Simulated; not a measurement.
Input and output of a single-point calculation on C (R-3m) from a database structure (r2SCAN). Cell and atoms come from a relaxation with r2SCAN+rVV10.

Input file:
```yaml
crystal:
  lattice:
    - [1.2275049999, 0.7087003421, 6.914168886]
    - [-1.2275049999, 0.7087003421, 6.914168886]
    - [0.0, -1.4174006842, 6.914168886]
  atoms:
    - { symbol: C, position: [0.9191129526, 0.9191129526, 0.9191129526] }
    - { symbol: C, position: [0.2524458463, 0.2524458463, 0.2524458463] }
    - { symbol: C, position: [0.7475541537, 0.7475541537, 0.7475541537] }
    - { symbol: C, position: [0.0808870474, 0.0808870474, 0.0808870474] }
kpoints:
  mp_grid: { grid: [12, 12, 12] }
  band_path:
    path:
      - [0.0, 0.0, 0.0]
      - [0.5, 0.5, 0.5]
      - [0.8263292056, 0.1736707944, 0.5]
      - [0.5, -0.1736707944, 0.1736707944]
      - [0.5, 0.0, 0.0]
      - [0.3368353972, -0.3368353972, 0.0]
      - [0.6631646028, 0.0, 0.3368353972]
      - [0.5, 0.0, 0.5]
      - [0.5, -0.156303715, 0.156303715]
      - [0.0, 0.3333333333, -0.3333333333]
    npoints: 1
hamiltonian:
  xc: r2scan
scf:
  occupations: { method: fermi_dirac, width: 0.02 }
  n_extra_bands: 5
output:
  forces: true
  stress: true
  eigenvalues: true
  write_density: true
  write_potential: true
  elf: true
  volumetric_format: npy
```

Command: `dft run input.yaml --threads 2 --pin off --max-ram 20275MiB --backend cpu --events-out ev --progress --plain --runs-dir out`. Wall time 6.3 s on 2 threads of AMD EPYC 7R13 Processor (Zen 3) (shared host), load about 3.0 per core; peak host memory 0.48 GiB.

Main lines of the log:
```
scf.n_extra_bands = 5 over 8 filled bands (N_el = 16.0): the run solves 13 bands
Pseudopotential: C, paw, valence charge 4, recommended cutoff 500 eV (meta_gga)
Functional definition: r2SCAN
Crystal: 4 atoms, lattice volume = 36.089 Å³
Basis set: ecut = 500 eV, 919 PW (Γ), FFT grids on a1−a2, a2, −a2+a3
Symmetry: 12 space group operations
Space group: R-3m (ITA 166)
k-points: 189 of 1728
SCF iter   1: HF=-1006.576837 eV  Δρ=7.39e-3  dr2=5.77e-3
preconditioner: auto → none  [σ=0.020 eV  ℏωp=24.7 eV]
SCF iter   2: HF=-1006.652172 eV  Δρ=4.71e-3  dr2=2.38e-3
SCF iter   3: HF=-1006.652995 eV  Δρ=1.59e-3  dr2=2.30e-3
SCF iter   4: HF=-1006.652363 eV  Δρ=8.30e-4  dr2=1.14e-4
SCF iter   5: HF=-1006.652338 eV  Δρ=8.63e-5  dr2=1.99e-6
SCF iter   6: HF=-1006.652338 eV  Δρ=1.41e-5  dr2=4.86e-8
SCF iter   7: HF=-1006.652338 eV  Δρ=1.71e-5  dr2=4.82e-8
SCF 1 converged in 7 iterations: F = -1006.652338 eV  dr2 = 4.82e-8
Free energy (F): -1006.652338 eV
Internal energy: -1006.652324 eV  (E = F + TS)
E sigma→0 (E₀):  -1006.652331 eV
Entropy (-TS):   -0.000014 eV (-0.003 meV/atom)
Fermi energy:    6.705644 eV
--- Forces (eV/Å), atoms counted from 1 ---
  atom   1  C       0.00000      0.00000    -0.00453
  atom   2  C       0.00000      0.00000    -0.01416
  atom   3  C       0.00000      0.00000      0.01416
  atom   4  C       0.00000      0.00000      0.00453
--- Stress (GPa, compression-positive) ---
        0.291645       0.000000       0.000000
        0.000000       0.291645       0.000000
        0.000000       0.000000       1.186297
  P = ⅓ Tr σ = 0.5899 GPa (5.899 kbar)
--- Band table (eV; the first three rows and the last of 189) ---
  k-point 0: bands = […, -2.2403, -0.4888, 3.4799, 3.4799, 3.4804, 3.4804, 10.8464, 15.4858, 15.4858, 15.4908, …]
  k-point 1: bands = […, -2.0249, -0.2903, 2.7699, 2.7843, 3.1133, 3.1218, 11.0660, 15.5599, 15.5717, 16.2252, …]
  k-point 2: bands = […, -1.3835, 0.2991, 0.9973, 1.0315, 2.2633, 2.2762, 11.7253, 15.4862, 15.5386, 16.7599, …]
  k-point 188: bands = […, -1.5701, -1.3168, 3.4703, 3.4703, 3.4900, 3.4900, 13.0892, 13.7221, 15.4587, 15.4587, …]
```

The rows of the band table are 0: (0, 0, 0) = Γ, 1: (0, 0, 0.083), 2: (0, 0, 1/6), 188: (-1/2, -1/2, -1/2) = T.

The file bands.tsv (bands near the Fermi energy, numbered from 0, rounded):
```tsv
# k_distance	band_3	band_4	band_5	band_6	band_7	band_8	band_9	band_10	band_11
# fermi_ev = 6.705644
# [0, 0, 0] at k_distance = 0.000000
# [0.5, 0.5, 0.5] at k_distance = 0.454370
# [0.8263292056, 0.1736707944, 0.5] at k_distance = 2.124740
# [0.5, -0.1736707944, 0.1736707944] at k_distance = 2.433953
# [0.5, 0, 0] at k_distance = 3.322915
# [0.3368353972, -0.3368353972, 0] at k_distance = 4.198330
# [0.6631646028, 0, 0.3368353972] at k_distance = 4.502830
# [0.5, 0, 0.5] at k_distance = 5.338015
# [0.5, -0.156303715, 0.156303715] at k_distance = 6.231773
# [0, 0.3333333333, -0.3333333333] at k_distance = 9.145158
# levels_relative_to = fermi_ev
0.000	-7.194	-3.226	-3.226	-3.225	-3.225	4.141	8.780	8.780	8.785
0.454	-8.022	-3.235	-3.235	-3.216	-3.216	6.384	7.016	8.753	8.753
2.125	-13.306	-11.173	-11.124	-0.334	-0.294	-0.017	0.690	10.113	11.757
2.434	-13.306	-11.173	-11.124	-0.334	-0.294	-0.017	0.690	10.113	11.757
3.323	-14.041	-6.843	-6.830	-2.980	-2.085	1.320	2.394	7.750	7.821
4.198	-13.390	-11.188	-11.142	-0.376	-0.220	0.058	0.586	10.114	11.769
4.503	-13.390	-11.188	-11.142	-0.376	-0.220	0.058	0.586	10.114	11.769
5.338	-14.084	-6.858	-6.814	-2.627	-2.475	1.664	1.980	7.619	7.957
6.232	-13.319	-11.129	-11.104	-0.738	-0.030	0.378	0.437	10.174	11.755
9.145	-13.452	-11.191	-11.150	-0.457	-0.128	0.127	0.508	10.120	11.782
```
In order the rows are Γ, T, H₂, H₀, L, S₀, S₂, F, H₀–L (0.10), Γ–S₀ (0.99).

Planar averages along the third cell vector, from rho_z.tsv and v_z.tsv (valence density with its augmentation; electrostatic potential energy of an electron, of which only differences have a meaning):
```csv
z (Å),ρ (e/Å³),v_es (eV)
0.00,0.592,-1.94
0.39,0.580,-1.86
0.78,0.550,-1.52
1.18,0.506,-0.79
1.96,0.408,1.53
2.35,0.369,2.99
2.74,0.341,4.34
3.14,0.324,5.28
3.53,0.319,5.62
3.92,0.324,5.28
4.31,0.341,4.34
4.71,0.369,2.99
5.49,0.457,0.25
5.88,0.506,-0.79
6.27,0.550,-1.52
6.67,0.580,-1.86
```

With r2SCAN the valence top lies at H₀–L (0.10 of the way from H₀) and the conduction bottom at H₂, 0.01 eV higher; the smallest vertical gap, at Γ–S₀ (0.99 of the way from Γ), is 0.25 eV. (This is within a few times the smearing of 0.02 eV, so the filling near the edges can be smeared.) With the atoms held, the mean pressure is +0.59 GPa (compression positive).

No spin polarisation and no zero-point or thermal motion.
